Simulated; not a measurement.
HBr under strains and displacements

Level of theory: DFT PBE, scalar-relativistic, plane waves, PAW.

Settings: cutoff 420 eV, Γ-centred mesh 12×12×12 on the computed 2-atom cell, Gaussian smearing of 0.10 eV; no spin polarisation.

Reference cell:

```xyz
2
Lattice="0.0000 2.8200 3.0315 2.7775 0.0000 3.0315 2.7775 2.8200 0.0000" Properties=species:S:1:pos:R:3 pbc="T T T"
H     0.0000    0.0000    0.0000
Br    2.7775    2.8200    3.0315
```

Each variant moves atoms of this cell by the vectors given, if any (Å), and then applies a symmetric strain (tensor components, Cartesian axes). The reference cell isn't relaxed at this level. Energies are per atom at zero smearing, counted from the lowest variant. Pressure is positive in compression.

1. strain (xx yy zz yz xz xy, %) 0.50 0.75 1.15 -0.23 -0.39 1.00
2. strain (xx yy zz yz xz xy, %) 0.87 1.47 5.67 -0.79 -1.13 0.43; moves: H1 (0.018, 0.057, -0.001); Br2 (-0.018, -0.057, 0.001)
3. strain (xx yy zz yz xz xy, %) 0.68 1.28 -1.63 0.33 -2.00 1.26; moves: H1 (-0.012, 0.043, 0.040); Br2 (0.012, -0.043, -0.040)
4. strain (xx yy zz yz xz xy, %) -2.21 -5.07 -1.94 0.00 0.00 0.00

Question: Order the variants by energy, lowest first.

Answer: 4 (0.0 meV/atom), 3 (108.2 meV/atom), 1 (126.8 meV/atom), 2 (148.4 meV/atom).

Question: Order them by pressure, highest first.

Answer: 2 (-6.83 GPa), 1 (-7.01 GPa), 3 (-7.07 GPa), 4 (-7.16 GPa).

Cost: 4 timed runs behind this (PBE single point; inputs of 2 atoms) took 13 to 88 s of wall time each, on one thread (processor not recorded). Launch command: `dft run input.yaml --threads 1 --pin off --max-ram 1331MiB --backend cpu --events-out ev --progress --plain --runs-dir out`. The program was a development build.
